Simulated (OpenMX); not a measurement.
# TaRu (Cmmm) in OpenMX: a series of runs

The runs below take TaRu through single point, with PBE.

All numbers are computed with OpenMX 3.8.5; they aren't measurements. Logs are shortened: lines on timing, memory, paths and dates and some standing lists are left out, and cuts for length are marked.

## (1) The crystal as given

The structure is orthorhombic, space group Cmmm (No. 65). The conventional cell has a = 3.352 Å, b = 4.745 Å, c = 4.217 Å, α = 90.00°, β = 90.00°, γ = 90.00°. Ta (site symmetry mmm) has 4 Ru at 2.69 Å and 4 Ta at 2.90 Å as nearest neighbours. Around Ru (site symmetry mmm) lie 4 Ta at 2.69 Å and 4 Ru at 2.90 Å.

The cell comes from a database or a generator and needn't be the stable form of this composition.

## (2) Single point, PBE

TaRu.dat reads:

```
System.CurrrentDirectory             ./
System.Name                          TaRu
DATA.PATH                            ./DFT_DATA13
level.of.stdout                      1
level.of.fileout                     0
Species.Number                       2
<Definition.of.Atomic.Species
  Ta  Ta7.0-s3p2d2f1         Ta_PBE13
  Ru  Ru7.0-s3p2d2           Ru_PBE13
Definition.of.Atomic.Species>

Atoms.Number                         2
Atoms.SpeciesAndCoordinates.Unit     FRAC
<Atoms.SpeciesAndCoordinates
    1  Ta    0.5000000000    0.5000000000    0.5000000000   6.500  6.500
    2  Ru    0.0000000000    0.0000000000    0.0000000000   7.000  7.000
Atoms.SpeciesAndCoordinates>

Atoms.UnitVectors.Unit               Ang
<Atoms.UnitVectors
     1.6758892594   -2.3724272311    0.0000000000
     1.6758892594    2.3724272311    0.0000000000
     0.0000000000    0.0000000000    4.2171980051
Atoms.UnitVectors>

scf.XcType                           GGA-PBE
scf.SpinPolarization                 off
scf.ElectronicTemperature            580.226
scf.energycutoff                     400.0
scf.maxIter                          100
scf.EigenvalueSolver                 band
scf.Kgrid                            7 7 5
scf.Mixing.Type                      rmm-diisk
scf.Init.Mixing.Weight               0.05
scf.Min.Mixing.Weight                0.001
scf.Max.Mixing.Weight                0.3
scf.Mixing.History                   25
scf.Mixing.StartPulay                8
scf.criterion                        1.0e-8
scf.stress.tensor                    on
MD.Type                              nomd
```

Potentials or basis: OpenMX 2013 PBE set, Ta7.0-s3p2d2f1, Ru7.0-s3p2d2, grid cutoff 400 Ry.

The run is started by

```bash
openmx TaRu.dat -nt 1 > TaRu.std
```

TaRu.out:

```text
Required cutoff energy (Ryd) for 3D-grids = 400.0000
      Used cutoff energy (Ryd) for 3D-grids = 377.6195, 377.6195, 388.5028
  Num. of grids of a-, b-, and c-axes = 32, 32, 50

  Num.Grid1.    32
  Num.Grid2.    32
  Num.Grid3.    50

  Cell_Volume =    226.302167345036 (Bohr^3)
  GridVol     =      0.004419964206 (Bohr^3)
  Cell vectors (bohr) of the grid cell (gtv)
    gtv_a =  0.098967858983, -0.140101168582,  0.000000000000
    gtv_b =  0.098967858983,  0.140101168582,  0.000000000000
    gtv_c =  0.000000000000,  0.000000000000,  0.159386973384
    |gtv_a| =  0.171531264059
    |gtv_b| =  0.171531264059
    |gtv_c| =  0.159386973384

***********************************************************

***********************************************************
                  SCF history at MD= 1
***********************************************************

   SCF=   1  NormRD=  1.000000000000  Uele= -28.094200819663
   SCF=   2  NormRD=  1.474987813846  Uele= -28.211490613268
   SCF=   3  NormRD=  1.387344127693  Uele= -28.236305745024
   SCF=   4  NormRD=  0.843506250293  Uele= -28.443568942794
   SCF=   5  NormRD=  0.626919587344  Uele= -28.612320577113
   SCF=   6  NormRD=  0.390441725728  Uele= -28.787589357197
   SCF=   7  NormRD=  0.279071592800  Uele= -28.871080372985
   SCF=   8  NormRD=  0.196522961306  Uele= -28.941397873756
   SCF=   9  NormRD=  0.419282578067  Uele= -28.959762703471
   SCF=  10  NormRD=  0.045137626100  Uele= -29.011863154762
   SCF=  11  NormRD=  0.006061029976  Uele= -29.005647863381
   SCF=  12  NormRD=  0.002366848358  Uele= -29.005256509056
   SCF=  13  NormRD=  0.000233485093  Uele= -29.005390500524
   SCF=  14  NormRD=  0.000023733921  Uele= -29.005383757262
   SCF=  15  NormRD=  0.000008185217  Uele= -29.005376359364
   SCF=  16  NormRD=  0.000000264894  Uele= -29.005376958011
   SCF=  17  NormRD=  0.000000067438  Uele= -29.005376982367
   SCF=  18  NormRD=  0.000000021101  Uele= -29.005376971230
   SCF=  19  NormRD=  0.000000012146  Uele= -29.005376971227

***********************************************************
        Total energy (Hartree) at MD = 1
***********************************************************

  Uele.        -29.005376971227

  Ukin.         47.404023456935
  UH0.       -1965.082111090753
  UH1.           0.021298986210
  Una.         -54.412627137213
  Unl.           0.818311459994
  Uxc0.        -15.387173819395
  Uxc1.        -15.387173819395
  Ucore.      1862.222142533622
  Uhub.          0.000000000000
  Ucs.           0.000000000000
  Uzs.           0.000000000000
  Uzo.           0.000000000000
  Uef.           0.000000000000
  UvdW           0.000000000000
  Utot.       -139.803309429996

  Note:
[... 19 lines left out ...]
  (see also PRB 72, 045121(2005) for the energy contributions)

  Chemical potential (Hartree)      -0.206775748208

***********************************************************
           Eigenvalues (Hartree) of SCF KS-eq.
***********************************************************

   Chemical Potential (Hatree) =  -0.20677574820776
   Number of States            =  27.00000000000006
   Eigenvalues
              Up-spin           Down-spin

   kloop=0
   k1=  -0.42857 k2=  -0.42857 k3=  -0.40000

    1   -2.69247869206651  -2.69247869206651
    2   -1.77538671952576  -1.77538671952576
    3   -1.77143636112376  -1.77143636112376
    4   -1.77034937168145  -1.77034937168145
    5   -1.50914594561080  -1.50914594561080
    6   -1.49864658552783  -1.49864658552783
[... 13 lines left out ...]
   20    0.13005635328163   0.13005635328163
   21    0.13838894651752   0.13838894651752
   [... 24 higher levels ...]

   kloop=1
   k1=  -0.42857 k2=  -0.42857 k3=  -0.20000

    1   -2.69235885943779  -2.69235885943779
    2   -1.77590042347331  -1.77590042347331
    3   -1.77196857214896  -1.77196857214896
    4   -1.77071306440700  -1.77071306440700
    5   -1.50925741716620  -1.50925741716620
    6   -1.49878321368825  -1.49878321368825
[... 13 lines left out ...]
   20    0.13533730818254   0.13533730818254
   21    0.16032194813086   0.16032194813086
   [... 24 higher levels ...]

   [... 120 further k-points ...]

   kloop=122
   k1=   0.00000 k2=  -0.00000 k3=   0.00000

    1   -2.69525860968044  -2.69525860968044
    2   -1.77343248787761  -1.77343248787761
    3   -1.76728187622417  -1.76728187622417
    4   -1.76463840810153  -1.76463840810153
    5   -1.49923033950418  -1.49923033950418
    6   -1.48580193208419  -1.48580193208419
[... 13 lines left out ...]
   20    0.20167072723566   0.20167072723566
   21    0.24828287057664   0.24828287057664
   [... 24 higher levels ...]

***********************************************************
                   Mulliken populations
***********************************************************

  Total spin moment (muB)   0.000000000

                    Up spin      Down spin     Sum           Diff
      1   Ta      6.457121264  6.457121264  12.914242529   0.000000000
      2   Ru      7.042878736  7.042878736  14.085757471   0.000000000

 Sum of MulP: up   =    13.50000 down          =    13.50000
              total=    27.00000 ideal(neutral)=    27.00000

  Decomposed Mulliken populations

    1   Ta          Up spin      Down spin     Sum           Diff
            multiple
  s           0    1.002024625  1.002024625   2.004049249   0.000000000
   sum over m      1.002024625  1.002024625   2.004049249   0.000000000
  s           1    0.386099086  0.386099086   0.772198172   0.000000000
   sum over m      0.386099086  0.386099086   0.772198172   0.000000000
  s           2   -0.010916187 -0.010916187  -0.021832374   0.000000000
   sum over m     -0.010916187 -0.010916187  -0.021832374   0.000000000
   sum over m+mul  1.377207523  1.377207523   2.754415047   0.000000000
  px          0    0.996291382  0.996291382   1.992582765   0.000000000
  py          0    0.996339347  0.996339347   1.992678694   0.000000000
  pz          0    0.997593471  0.997593471   1.995186943   0.000000000
   sum over m      2.990224201  2.990224201   5.980448401   0.000000000
  px          1    0.118200830  0.118200830   0.236401660   0.000000000
  py          1    0.123043199  0.123043199   0.246086397   0.000000000
  pz          1    0.106929864  0.106929864   0.213859728   0.000000000
   sum over m      0.348173892  0.348173892   0.696347785   0.000000000
   sum over m+mul  3.338398093  3.338398093   6.676796186   0.000000000
  d3z^2-r^2   0    0.299149444  0.299149444   0.598298889   0.000000000
  dx^2-y^2    0    0.329908627  0.329908627   0.659817254   0.000000000
  dxy         0    0.367710771  0.367710771   0.735421543   0.000000000
  dxz         0    0.383653716  0.383653716   0.767307433   0.000000000
  dyz         0    0.291950956  0.291950956   0.583901913   0.000000000
   sum over m      1.672373515  1.672373515   3.344747031   0.000000000
  d3z^2-r^2   1   -0.014316960 -0.014316960  -0.028633920   0.000000000
  dx^2-y^2    1   -0.020707817 -0.020707817  -0.041415634   0.000000000
  dxy         1   -0.014980229 -0.014980229  -0.029960458   0.000000000
  dxz         1   -0.013823725 -0.013823725  -0.027647450   0.000000000
  dyz         1   -0.024605627 -0.024605627  -0.049211254   0.000000000
   sum over m     -0.088434358 -0.088434358  -0.176868717   0.000000000
   sum over m+mul  1.583939157  1.583939157   3.167878314   0.000000000
  f5z^2-3r^2  0    0.031118134  0.031118134   0.062236268   0.000000000
  f5xz^2-xr^2 0    0.015436854  0.015436854   0.030873708   0.000000000
  f5yz^2-yr^2 0    0.019362915  0.019362915   0.038725830   0.000000000
  fzx^2-zy^2  0    0.017040635  0.017040635   0.034081271   0.000000000
  fxyz        0    0.032551342  0.032551342   0.065102683   0.000000000
  fx^3-3*xy^2 0    0.012340622  0.012340622   0.024681244   0.000000000
  f3yx^2-y^3  0    0.029725989  0.029725989   0.059451978   0.000000000
   sum over m      0.157576491  0.157576491   0.315152982   0.000000000
   sum over m+mul  0.157576491  0.157576491   0.315152982   0.000000000

    2   Ru          Up spin      Down spin     Sum           Diff
            multiple
  s           0    0.282388646  0.282388646   0.564777293   0.000000000
   sum over m      0.282388646  0.282388646   0.564777293   0.000000000
  s           1    0.002450157  0.002450157   0.004900315   0.000000000
   sum over m      0.002450157  0.002450157   0.004900315   0.000000000
  s           2    0.000533564  0.000533564   0.001067129   0.000000000
   sum over m      0.000533564  0.000533564   0.001067129   0.000000000
   sum over m+mul  0.285372368  0.285372368   0.570744736   0.000000000
  px          0    0.994506758  0.994506758   1.989013516   0.000000000
  py          0    0.997065424  0.997065424   1.994130848   0.000000000
  pz          0    0.993762545  0.993762545   1.987525091   0.000000000
   sum over m      2.985334727  2.985334727   5.970669454   0.000000000
  px          1    0.098488790  0.098488790   0.196977580   0.000000000
  py          1    0.120920464  0.120920464   0.241840928   0.000000000
  pz          1    0.106790955  0.106790955   0.213581911   0.000000000
   sum over m      0.326200209  0.326200209   0.652400418   0.000000000
   sum over m+mul  3.311534936  3.311534936   6.623069872   0.000000000
  d3z^2-r^2   0    0.657636271  0.657636271   1.315272541   0.000000000
  dx^2-y^2    0    0.727038821  0.727038821   1.454077642   0.000000000
  dxy         0    0.661950090  0.661950090   1.323900181   0.000000000
  dxz         0    0.766940685  0.766940685   1.533881370   0.000000000
  dyz         0    0.668438848  0.668438848   1.336877695   0.000000000
   sum over m      3.482004715  3.482004715   6.964009429   0.000000000
  d3z^2-r^2   1   -0.005918639 -0.005918639  -0.011837279   0.000000000
  dx^2-y^2    1   -0.007176728 -0.007176728  -0.014353456   0.000000000
  dxy         1   -0.011457627 -0.011457627  -0.022915255   0.000000000
  dxz         1   -0.001997447 -0.001997447  -0.003994895   0.000000000
  dyz         1   -0.009482841 -0.009482841  -0.018965683   0.000000000
   sum over m     -0.036033283 -0.036033283  -0.072066567   0.000000000
   sum over m+mul  3.445971431  3.445971431   6.891942863   0.000000000

***********************************************************
       xyz-coordinates (Ang) and forces (Hartree/Bohr)
***********************************************************

<coordinates.forces
  2
    1    Ta     1.67589   0.00000   2.10860  -0.000000000127  0.000000000000 -0.000000000000
    2    Ru     0.00000   0.00000   0.00000   0.000000000128 -0.000000000000  0.000000000000
coordinates.forces>

***********************************************************
       Fractional coordinates of the final structure
***********************************************************

     1     Ta     0.50000000000000   0.50000000000000   0.50000000000000
     2     Ru     0.00000000000000   0.00000000000000   0.00000000000000
```

It took 2 min on 1 thread of Arm Neoverse V1, shared host; peak memory 0.78 GiB.

What came out:

```
Free energy            : -3804.2668 eV
Pressure               : -8.9 GPa
Band gap on the k mesh : none (metal or under the smearing width)
Mulliken charges       : Ta +0.09; Ru -0.09 e
```

Levels at points of the mesh, in eV from the Fermi level:
```csv
k point,band 11,band 12,band 13,band 14,band 15,band 16
"(0.00, 0.00, 0.00)",-2.51,-1.52,-0.32,-0.23,0.97,2.27
```

Caveat: Mulliken charges move with the basis; the basis of atomic orbitals isn't converged, which shifts pressures, moduli and gaps. The run has no spin-orbit coupling, so splittings on Ta are missing.

(Continued in part 2 of 2.)
